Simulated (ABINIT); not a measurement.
TaC:

```
CELL_PARAMETERS angstrom
0.00000 2.22300 2.22300
2.22300 0.00000 2.22300
2.22300 2.22300 0.00000
ATOMIC_POSITIONS crystal
Ta 0.00000 0.00000 0.00000
C 0.50000 0.50000 0.50000
```

Base run:

- Program: ABINIT 10.8.3 (patched build)
- Functional: PBE
- Potentials or basis: JTH PAW PBE v2.0
- Cutoff: 626 eV
- k mesh: 10 × 10 × 10
- Occupations: fermi-dirac, width 0.05 eV
- Spin: no spin polarisation

Its results: band gap on the k mesh none (metal or under the smearing width); pressure 6.4 GPa.

**Question.** After a change of settings the same cell gave: band gap on the k mesh none (metal or under the smearing width); pressure -0.2 GPa. Which change was it?
A. functional from PBE to WC
B. functional from PBE to PW91
C. functional from PBE to revPBE
D. cutoff from 626 eV to 517 eV; spin from no spin polarisation to spin-orbit coupling, no magnetisation; fine-grid cutoff from 1224.51 eV to 1034.03 eV

**Answer.** A.

WC binds more tightly than PBE, so the same cell stands under less pressure.

Caveats: the PAW data sets were made with another functional, which shifts forces and pressure a little (some runs).

Cost: 11 timed runs behind this (inputs of 2 atoms) took 22 s to 2 min of wall time each (median 24 s), on one thread of Arm Neoverse V1 or Arm Neoverse V2. Among them: PBE single point, 22 s; PBE band structure with spin-orbit coupling, 2 min. The times give a sense of scale, and aren't a controlled comparison. The hosts were shared with other jobs, which can slow a run.
